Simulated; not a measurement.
The cell is COD entry 9008355, as deposited and not checked against the literature; nothing was relaxed.

Sr₂Bi: DFT, PBE, all-electron PAW with datasets made for the crystal, scalar-relativistic.

```yaml
crystal:
  lattice:
    - [-2.505, 2.505, 8.84]
    - [2.505, -2.505, 8.84]
    - [2.505, 2.505, -8.84]
  atoms:
    - { symbol: Sr, position: [0.5, 0.0, 0.5] }
    - { symbol: Sr, position: [0.0, 0.5, 0.5] }
    - { symbol: Sr, position: [0.329, 0.329, 0.0] }
    - { symbol: Sr, position: [0.671, 0.671, 0.0] }
    - { symbol: Bi, position: [0.138, 0.138, 0.0] }
    - { symbol: Bi, position: [0.862, 0.862, 0.0] }
kpoints:
  mp_grid: { grid: [6, 6, 8] }
  band_path:
    path:
      - [0.0, 0.0, 0.0]
      - [0.0, 0.0, 0.5]
      - [0.25, 0.25, 0.25]
      - [0.0, 0.5, 0.0]
      - [0.0, 0.0, 0.0]
      - [0.5, 0.5, -0.5]
      - [0.2700747867, 0.7299252133, -0.2700747867]
      - [-0.2700747867, 0.2700747867, 0.2700747867]
      - [0.0, 0.0, 0.0]
    npoints: 8
scf:
  occupations: { method: fermi_dirac, width: 0.05 }
hamiltonian:
  xc: pbe
  pseudopotentials: { kind: all_electron, datasets: crystal }
output:
  forces: true
  stress: true
  eigenvalues: true
  efg: { contact_densities: true }
```

Output:

```
Warning: crystal.symmetry: narrowed to the stabiliser of the k-point mesh — unitary ops 16 → 4; excluded 12 operations that carry a point of the 6×6×8 mesh (shift [0, 0, 0]) off the mesh (the run samples exactly the mesh kpoints.mp_grid names, as under crystal.symmetry.detect: false, and its converged state has the mesh's symmetry, not the crystal's; ε∞, the Born charges and the force constants of a linear response (`dielectric:` by the response, `phonons.method: dfpt`) are averaged over those of the crystal's operations that the state keeps within a tolerance, where `mesh_tensors`, `unaveraged_element` or `gamma_mean_max_change_ev_ang2` stands beside them; a row that `dielectric.field_direction` solves alone is averaged likewise, with nothing beside; a Γ-centred mesh of equal divisions is mapped onto itself by every operation and keeps the whole group, as does a half-shifted one under kpoints.further_shifts: images)
basis.fft_grid_basis auto: the FFT boxes are laid along the combinations [[1, 0, 1], [0, 1, 1], [0, 0, 1]] of the cell's own vectors, 5.010, 5.010 and 9.523 Å long. The dense box has 27×27×50 points. Along the cell's own vectors, as sized, it would have 50×50×50, 3.43 times as many. Of the 16 symmetry operations that the crystal satisfies within crystal.symmetry.tolerance (time reversal apart; of a slab, those that keep its plane) the dense box along the cell's own vectors carries 16, and the one as laid loses 12 of those. basis.fft_grid_basis: typed keeps the cell's own vectors: state it where this run's energies or levels are differenced outside the engine with another run's, or held beside a run that keeps those vectors.
hamiltonian.pseudopotentials.datasets: crystal makes datasets for this crystal and solves the spheres of its atoms anew in each pass: cutoff 240.0 eV, the density's 960.0 eV; for an error of 0.50 meV an atom under PBE, 3.0 meV for the cell; an energy difference from a run of another recipe may be off by several times the error for the cell, under r2SCAN by more, where some 0.1 meV an atom stays at smaller errors; Sr in spheres of 1.376 Å, 10 of its electrons in bands; Bi in spheres of 1.376 Å, 15 of its electrons in bands
Sr, Bi: output.efg is read without spin–orbit coupling, which moves field gradients at and beside such atoms by some per cent and up to a factor of two; PAW files take it under magnetization.noncollinear and magnetization.spin_orbit
Engine: dft
Pseudopotentials: kind: all_electron
Pseudopotential: Sr, paw, valence charge 10, recommended cutoff 240 eV (normal), Koelling and Harmon's equation, gaussian nucleus
Pseudopotential: Bi, paw, valence charge 15, recommended cutoff 240 eV (normal), Koelling and Harmon's equation, gaussian nucleus
Functional definition: PBE
  parameter kappa = 0.804
  parameter beta = 0.06672455060314922
  exchange = pbe_x(kappa = kappa, mu = beta*pi^2/3)
  correlation = pbe_c(beta = beta)
Crystal: 6 atoms, lattice volume = 221.885 Å³
Basis set: ecut = 240 eV, 1843 PW (Γ), FFT grids on a1+a3, a2+a3, a3, exchange–correlation on 54×54×100 points (8 copies of the dense FFT grid, shifted against one another)
Bands: 42, of which v1, the nominal top of the filled ones, is band 35 counted from 1 (34 counted from 0)
Symmetry: 4 space group operations
k-points: 89 of 288
Non-local potential: Sr, projectors of the file, l = 0: 2, l = 1: 2, l = 2: 2
Non-local potential: Bi, projectors of the file, l = 0: 1, l = 1: 1, l = 2: 2
PAW form: soft (Blöchl's): semilocal exchange-correlation on the pseudo side does not see the compensation charge
PAW one-centre angular grid: Sr, 110 points (default); XC on its mesh's 1893 points in the sphere
PAW one-centre angular grid: Bi, 590 points (default); XC on its mesh's 1809 points in the sphere
Initial density: superposition of atomic densities (neutral atoms: chi_scale 0, normalization atom)
Initial wavefunctions: pseudopotential atomic-orbital guess
Functional: x = pbe(κ = 0.804, μ = 0.2195149727645171), c = pbe(β = 0.06672455060314922)
iter 1 solved again at ethr=3.20e-3 eV; its pass at ethr=1.00e-1 eV (dr2=2.24e0 eV) is discarded
SCF iter   1: F=—  HF=-1517493.209236 eV  |F-HF|=—  |Δ(HF+E_count)|=         —  Δρ=1.91e-2  dr2=2.25e0  ethr=3.20e-3  ⟨swp⟩=7.8  Hψ=21065  notcnv=0
preconditioner: auto → Kerker (q_TF=auto, 2.251 Å⁻¹)  [metal: Δε(μ)=0.029 eV  Ē_g=3.578 eV  σ=0.050 eV  W_gap=0.14  n_scr=42 (ndim 8)  ℏωp=9.3 eV  f_vac=0.000  D(μ)=1.60/eV (n_scr^D=2)]
SCF iter   2: F=—  HF=-1517493.012614 eV  |F-HF|=—  |Δ(HF+E_count)|=   1.97e-1  Δρ=1.31e-2  dr2=1.29e0  ethr=3.20e-3  ⟨swp⟩=2.3  Hψ=7502  notcnv=0  defer=6
SCF iter   3: F=—  HF=-1517492.836995 eV  |F-HF|=—  |Δ(HF+E_count)|=   1.76e-1  Δρ=3.29e-3  dr2=1.29e-1  ethr=1.84e-3  ⟨swp⟩=4.6  Hψ=10240  notcnv=0  defer=36
iter 4 solved again at ethr=1.79e-5 eV; its pass at ethr=1.85e-4 eV (dr2=1.25e-2 eV) is discarded
SCF iter   4: F=—  HF=-1517492.837830 eV  |F-HF|=—  |Δ(HF+E_count)|=   8.35e-4  Δρ=1.00e-3  dr2=1.24e-2  ethr=1.79e-5  ⟨swp⟩=2.2  Hψ=17585  notcnv=0  defer=19
SCF iter   5: F=—  HF=-1517492.835413 eV  |F-HF|=—  |Δ(HF+E_count)|=   2.42e-3  Δρ=4.75e-4  dr2=2.19e-3  ethr=1.77e-5  ⟨swp⟩=3.2  Hψ=7367  notcnv=0  defer=15
SCF iter   6: F=—  HF=-1517492.835566 eV  |F-HF|=—  |Δ(HF+E_count)|=   1.53e-4  Δρ=2.15e-4  dr2=3.43e-4  ethr=3.13e-6  ⟨swp⟩=3.3  Hψ=7576  notcnv=0  defer=6
SCF iter   7: F=—  HF=-1517492.835593 eV  |F-HF|=—  |Δ(HF+E_count)|=   2.76e-5  Δρ=9.78e-5  dr2=6.01e-5  ethr=4.90e-7  ⟨swp⟩=3.7  Hψ=7768  notcnv=0  defer=5
SCF iter   8: F=—  HF=-1517492.835587 eV  |F-HF|=—  |Δ(HF+E_count)|=   6.48e-6  Δρ=2.75e-5  dr2=3.17e-6  ethr=8.59e-8  ⟨swp⟩=3.8  Hψ=7727  notcnv=0  defer=4
SCF iter   9: F=—  HF=-1517492.835586 eV  |F-HF|=—  |Δ(HF+E_count)|=   4.87e-7  Δρ=1.02e-5  dr2=4.82e-7  ethr=4.53e-9  ⟨swp⟩=4.0  Hψ=8362  notcnv=0
SCF iter  10: F=-1517492.835586 eV  HF=-1517492.835586 eV  |F-HF|=3.26e-8  |Δ(HF+E_count)|=   5.63e-8  Δρ=4.00e-6  dr2=7.93e-8  ethr=6.88e-10  ⟨swp⟩=3.1  Hψ=7766  notcnv=0
SCF 1 converged in 10 iterations: F = -1517492.835586 eV  dr2 = 7.93e-8
  Residual-converged pass: ⟨swp⟩=4.7  Hψ=9876  notcnv=0  max |occ|·‖R‖ = 6.6e-6 eV (tolerance 6.7e-6 eV)  dr2=8.10e-8  dr2_onsite=1.06e-8  max |Δocc| = 1.6e-8
  greatest PAW one-centre occupation: 0.986 electrons in one spin orbital (limit 2), on the Sr atom at site 1 (counted from 0), in its partial waves of l = 0
NSCF: frozen V_eff on 65 k-points
SCF converged after 10 iterations
Free energy (F): -1517492.835586 eV
Harris-Foulkes:  -1517492.835587 eV  (|F-HF|=3.26e-8)
Internal energy: -1517492.820531 eV  (E = F + TS)
E sigma→0 (E₀):  -1517492.828059 eV
Entropy (-TS):   -0.015056 eV (-2.509 meV/atom)
Past the cutoff: the bands carry plane waves up to 1.75 times it, of which those up to 1.5 times it add -0.000339 eV an atom, each by itself; the spheres take 0.000429 eV an atom off the energy for waves past 1.75 times it
By the cutoff:   a pressure is off by up to 0.006 GPa (1.2 times the spheres' own share and the shells' term, over an atom's volume, and 0.004 GPa: a bound that held against runs at twice the plane waves)
Past the cutoffs: a stress includes 0.0013 GPa for waves and charges beyond them, in addition to the slope of what the spheres take
In the spheres:  the bands' charges fall short by 1.6e-6 e at most (sound up to 1e-3)
Fermi energy:    10.721818 eV
--- Per-component energies (eV) ---
  The terms above E_closure are by the made datasets' own strengths, without shells solved beside the bands.
--- Forces (eV/Å), atoms counted from 1 ---
  atom   1  Sr     0.00000000     0.00000000     0.00000000
  atom   2  Sr     0.00000000     0.00000000     0.00000000
  atom   3  Sr     0.00024821     0.00024821    -0.37928775
  atom   4  Sr    -0.00024821    -0.00024821     0.37928775
  atom   5  Bi    -0.00035981    -0.00035981    -0.07243366
  atom   6  Bi     0.00035981     0.00035981     0.07243366
  max |Σ_I F_I| component: 0.00e0 eV/Å
--- Stress (GPa, compression-positive) ---
        2.117955      -0.001346      -0.000630
       -0.001346       2.117955      -0.000630
       -0.000630      -0.000630       2.534586
  P = ⅓ Tr σ = 2.2568 GPa (22.568 kbar)
--- PAW observables at the nuclei: V_zz in 10²¹ V/m², potentials from the cell's mean, atoms counted from 1 ---
  atom   1  Sr V_zz =    -2.498147   η = 0.4492   by run symmetry: allowed
            electrostatic potential = -5508.963688 V   contact ρ = 401149.042178 e/Å³
  atom   2  Sr V_zz =    -2.498147   η = 0.4492   by run symmetry: allowed
            electrostatic potential = -5508.963688 V   contact ρ = 401149.042219 e/Å³
  atom   3  Sr V_zz =    -1.415942   η = 0.0061   by run symmetry: allowed
            electrostatic potential = -5508.587763 V   contact ρ = 401141.294301 e/Å³
  atom   4  Sr V_zz =    -1.415942   η = 0.0061   by run symmetry: allowed
            electrostatic potential = -5508.587763 V   contact ρ = 401141.294301 e/Å³
  atom   5  Bi V_zz =    -6.436013   η = 0.0013   by run symmetry: allowed
            electrostatic potential = -17828.603891 V   contact ρ = 17893469.943573 e/Å³
  atom   6  Bi V_zz =    -6.436013   η = 0.0013   by run symmetry: allowed
            electrostatic potential = -17828.603891 V   contact ρ = 17893469.943573 e/Å³
--- Band table (eV; the first three rows and the last of 89) ---
  k-point 0: bands = ["-25.5390", "-25.5335", "-25.3105", "-25.2103", "-11.4356", "-11.4298", "-11.4279", "-11.4277", "-11.4277", "-11.4275", "-11.4255", "-11.4255", "-11.4216", "-11.4189", "-7.6373", "-7.6329", "-7.6329", "-7.5777", "-7.5634", "-7.5633", "-7.5037", "-7.5036", "-7.3185", "-7.2301", "-7.0782", "-7.0781", "0.0415", "0.4017", "7.2084", "8.8974", "9.1852", "9.1852", "9.4142", "9.7717", "9.7718", "11.2430", "11.4165", "11.5162"]
  k-point 1: bands = ["-25.5383", "-25.5336", "-25.3032", "-25.2176", "-11.4357", "-11.4302", "-11.4290", "-11.4284", "-11.4273", "-11.4272", "-11.4261", "-11.4256", "-11.4205", "-11.4184", "-7.6602", "-7.6401", "-7.5814", "-7.5713", "-7.5629", "-7.5474", "-7.5165", "-7.4774", "-7.3153", "-7.2370", "-7.1706", "-7.0700", "0.1239", "0.4213", "7.3957", "8.5287", "8.7800", "9.0170", "9.2974", "9.3021", "9.7623", "11.4023", "11.6100", "11.7099"]
  k-point 2: bands = ["-25.5368", "-25.5341", "-25.2854", "-25.2353", "-11.4354", "-11.4314", "-11.4303", "-11.4287", "-11.4273", "-11.4263", "-11.4261", "-11.4261", "-11.4181", "-11.4171", "-7.7037", "-7.6326", "-7.5912", "-7.5716", "-7.5481", "-7.5447", "-7.5290", "-7.3656", "-7.3184", "-7.3021", "-7.2528", "-7.0491", "0.2972", "0.4366", "7.8613", "7.9786", "8.3628", "8.6323", "8.7384", "9.0948", "10.1432", "11.3685", "11.6101", "11.7917"]
  k-point 88: bands = ["-25.5380", "-25.5344", "-25.3105", "-25.2103", "-11.4330", "-11.4323", "-11.4292", "-11.4291", "-11.4278", "-11.4275", "-11.4241", "-11.4241", "-11.4213", "-11.4192", "-7.6485", "-7.6436", "-7.6435", "-7.5473", "-7.5333", "-7.5333", "-7.5228", "-7.5227", "-7.3397", "-7.2301", "-7.0785", "-7.0785", "0.1816", "0.2587", "7.3964", "8.4958", "9.1860", "9.1860", "9.3454", "9.7055", "9.7055", "10.8364", "11.5677", "11.6591"]
```

The run behind this (6 atoms in its input) took 65 s of wall time on 2 threads (processor not recorded). The program was a development build.
